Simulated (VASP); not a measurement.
ReSe2: single point with PBE

ReSe2:

```
Re Se
1.0
     6.60650    0.00000    0.00000
    -3.25054    5.88107    0.00000
    -1.73319   -1.20207    6.38798
Re Se
4 8
Direct
  0.25260 0.69730 0.50570
  0.74740 0.30270 0.49430
  0.69620 0.69800 0.50630
  0.30380 0.30200 0.49370
  0.01070 0.87790 0.29110
  0.98930 0.12210 0.70890
  0.01700 0.63800 0.77800
  0.98300 0.36200 0.22200
  0.51250 0.64000 0.77720
  0.48750 0.36000 0.22280
  0.51070 0.87790 0.29110
  0.48930 0.12210 0.70890
```

* Program: VASP 6.6.1
* Task: single point
* Functional: PBE
* Potentials or basis: VASP PAW PBE potentials, release 64 (Re, Se)
* Cutoff: 520 eV
* k mesh: 5 × 5 × 4
* Occupations: gaussian, width 0.015 eV
* Spin: no spin polarisation
* Further INCAR settings: ALGO = Fast; EDIFF = 1e-07

```
Pressure               : 7.8 GPa
Largest force          : 3.085 eV/Å
Band gap on the k mesh : 0.71 eV, indirect (least direct gap 0.89 eV)
```

Forces on the atoms (eV/Å):
```
Re  -1.312 -0.946 -0.973
Re   1.312  0.946  0.973
Re   1.590  0.964  0.178
Re  -1.590 -0.964 -0.178
Se   0.137 -0.560  0.379
Se  -0.137  0.560 -0.379
Se  -0.301  0.549 -0.713
Se   0.301 -0.549  0.713
Se   0.622 -0.975  2.861
Se  -0.622  0.975 -2.861
Se  -0.402  1.482 -1.800
Se   0.402 -1.482  1.800
```

Stress tensor (GPa, compression positive):
```
 5.89 -1.22  1.31
-1.22  7.84 -2.73
 1.31 -2.73  9.77
```

Levels at points of the mesh, in eV from the valence-band top:
```csv
k point,band 34,band 35,band 36,band 37,band 38,band 39,band 40,band 41,band 42,band 43
"(0.00, 0.00, 0.00)",-1.23,-0.95,-0.36,-0.22,-0.19,1.06,1.41,1.42,1.65,1.82
"(0.00, 0.00, 0.50)",-0.94,-0.77,-0.75,-0.28,-0.20,0.75,1.43,1.44,1.52,1.84
```

Wall time 16 min on 1 thread of Intel(R) Xeon(R) 6975P-C (Granite Rapids), on a shared host, peak memory 0.66 GiB.

Caveat: spin-orbit coupling is left out, which moves the levels of the heavy elements; an odd mesh through Γ misses points on the zone boundary, where band edges often lie; forces of over 1 eV/Å show positions far from the minimum, so gaps and moduli don't describe the material at rest.
